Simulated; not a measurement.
Crystal: SrC2.

```
Sr C
1.0
    -2.05715    2.05715    3.38300
     2.05715   -2.05715    3.38300
     2.05715    2.05715   -3.38300
Sr C
1 2
Direct
  0.00000 0.00000 0.00000
  0.58800 0.58800 0.00000
  0.41200 0.41200 0.00000
```

* Program: an electronic-structure code
* Task: relaxation of cell and atoms
* Functional: PBEsol
* Potentials or basis: built-in PAW
* Cutoff: 420 eV (not typed: the program's choice for these potentials)
* k mesh: 9 × 9 × 9
* Occupations: fermi-dirac, width 0.05 eV
* Spin: no spin polarisation

At the start: volume 19.09 Å³/atom.

**Question.** Where does the relaxation end?

**Answer.** It ends after 8 steps and the volume is 18.44 Å³/atom (-3.4 %); space group I4/mmm (No. 139, to 0.05 Å).

Step by step:
| step | energy change (eV) | largest force (eV/Å) | volume (Å³) |
| --- | --- | --- | --- |
| 1 | 0.0000 | 6.6193 | 57.27 |
| 2 | -0.1699 | 0.4639 | 51.34 |
| 3 | -0.2287 | 0.3051 | 55.02 |
| 4 | -0.2298 | 0.0581 | 55.35 |
| 5 | -0.2298 | 0.0017 | 55.39 |
| 6 | -0.2281 | 0.0002 | 55.39 |
| 7 | -0.2282 | 0.0021 | 55.32 |
| 8 | -0.2281 | 0.0020 | 55.32 |

Final structure:
```yaml
crystal:
  lattice:
    - [-2.02515, 2.02515, 3.37219]
    - [2.02515, -2.02515, 3.37219]
    - [2.02515, 2.02515, -3.37219]
  atoms:
    - { symbol: Sr, position: [0.00000, 0.00000, 0.00000] }
    - { symbol: C, position: [0.59342, 0.59342, 0.00000] }
    - { symbol: C, position: [0.40658, 0.40658, 0.00000] }
```

Caveat: the plane-wave basis is chosen anew once the cell has moved, so the energies of steps on either side of that aren't comparable; the PAW data sets come from PBE, with cores solved anew for the run's functional, which leaves a small shift of forces and pressure.

Cost: the PBEsol cell relaxation behind this (3 atoms in its input) took 10 s of wall time on 2 threads of Intel Xeon Platinum 8488C (Sapphire Rapids), with a peak memory of 0.44 GiB. The command was `dft run input.yaml --threads 2 --pin off --max-ram 5632MiB --backend cpu --events-out ev --progress --plain --runs-dir out`. The host was shared, so the time is rough. The program was a development build.
